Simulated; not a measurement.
**A run on K₂BeF₄**

```yaml
crystal:
  lattice:
    - [7.400964, 0.0, 0.0]
    - [0.0, 10.053062, 0.0]
    - [0.0, 0.0, 5.781989]
  atoms:
    - { symbol: K, position: [0.339972, 0.58708, 0.748643] }
    - { symbol: K, position: [0.660028, 0.41292, 0.248643] }
    - { symbol: K, position: [0.160028, 0.08708, 0.248643] }
    - { symbol: K, position: [0.839972, 0.91292, 0.748643] }
    - { symbol: K, position: [0.496731, 0.805181, 0.260137] }
    - { symbol: K, position: [0.503269, 0.194819, 0.760137] }
    - { symbol: K, position: [0.003269, 0.305181, 0.760137] }
    - { symbol: K, position: [0.996731, 0.694819, 0.260137] }
    - { symbol: Be, position: [0.271219, 0.916843, 0.75042] }
    - { symbol: Be, position: [0.728781, 0.083157, 0.25042] }
    - { symbol: Be, position: [0.228781, 0.416843, 0.25042] }
    - { symbol: Be, position: [0.771219, 0.583157, 0.75042] }
    - { symbol: F, position: [0.191607, 0.841428, 0.536187] }
    - { symbol: F, position: [0.808393, 0.158572, 0.036187] }
    - { symbol: F, position: [0.308393, 0.341428, 0.036187] }
    - { symbol: F, position: [0.691607, 0.658572, 0.536187] }
    - { symbol: F, position: [0.209608, 0.84513, 0.978531] }
    - { symbol: F, position: [0.790392, 0.15487, 0.478531] }
    - { symbol: F, position: [0.290392, 0.34513, 0.478531] }
    - { symbol: F, position: [0.709608, 0.65487, 0.978531] }
    - { symbol: F, position: [0.479409, 0.919982, 0.729653] }
    - { symbol: F, position: [0.520591, 0.080018, 0.229653] }
    - { symbol: F, position: [0.020591, 0.419982, 0.229653] }
    - { symbol: F, position: [0.979409, 0.580018, 0.729653] }
    - { symbol: F, position: [0.314022, 0.561156, 0.25243] }
    - { symbol: F, position: [0.685978, 0.438844, 0.75243] }
    - { symbol: F, position: [0.185978, 0.061156, 0.75243] }
    - { symbol: F, position: [0.814022, 0.938844, 0.25243] }
kpoints:
  mp_grid: { grid: [3, 2, 4] }
scf:
  occupations: { method: fermi_dirac, width: 0.02 }
  max_iter: 3
hamiltonian:
  xc: pbe
  pseudopotentials: { kind: paw }
output:
  forces: true
  stress: true
  populations: true
  efg:
    quadrupole_moments_barn: { K: 0.0603, Be: 0.05288 }
    contact_densities: true
```

```sh
dft run input.yaml --threads 1 --pin off --max-ram 2560MiB --backend cpu --events-out ev --progress --plain --runs-dir out
```

(1) What happens when this input is run?

Answers

(1) No converged result was reached. The input holds a cap of too few SCF iterations. The program says:

```
Error: did not converge after 3 iterations: dr2 = 4.28e-5 (threshold 1.00e-7), under the density mixer `msr1`, which `scf.mixing.algorithm: auto` chose by the deck's other keys (type `scf.mixing.algorithm: msr1` to keep it); raise `scf.max_iter`, which need not help a stalled SCF, or adjust the mixing (`scf.mixing`) or, under a smearing, its width (`scf.occupations.width`, in either direction: another width is another result) …
```

```
SCF iter   1: F=—  HF=-25648.781321 eV  |F-HF|=—  |Δ(HF+E_count)|=         —  Δρ=5.63e-4  dr2=9.69e-4  ethr=1.77e-3  ⟨swp⟩=10.3  Hψ=16414  notcnv=0
preconditioner: auto → Resta (q_TF=auto, 2.385 Å⁻¹)  ε∞=2.7  [insulator: Δε(μ)=6.866 eV  Ē_g=18.909 eV  σ=0.020 eV  W_gap=1.00  n_scr=102 (ndim 8)  ℏωp=24.8 eV  f_vac=0.106  D(μ)=0.00/eV (n_scr^D=0)  ε∞_Penn≈2.7]
SCF iter   2: F=—  HF=-25648.783305 eV  |F-HF|=—  |Δ(HF+E_count)|=   1.98e-3  Δρ=2.87e-4  dr2=2.40e-4  ethr=5.05e-7  ⟨swp⟩=4.2  Hψ=5533  notcnv=0
SCF iter   3: F=—  HF=-25648.783193 eV  |F-HF|=—  |Δ(HF+E_count)|=   1.12e-4  Δρ=1.24e-4  dr2=4.28e-5  ethr=1.25e-7  ⟨swp⟩=4.1  Hψ=5317  notcnv=0
```

Against a sound input the change was `scf.max_iter`: not typed → 3.

With the sound settings the run converges and gives V_zz (10²¹ V/m²) K1 -0.95 (η 0.70), K5 -1.02 (η 0.85), Be -0.089 (η 0.77), F13 4.90 (η 0.13), F17 5.06 (η 0.10), F21 5.64 (η 0.08), among others; a site carries the number of its first atom in the input.

Cost: of two timed runs behind this (inputs of 28 atoms; 1 unconverged or failed), the shorter lasted 73 s of wall time and the longer 2 min, on one thread of Arm Neoverse V1. The hosts were shared with other jobs. The program was a development build.
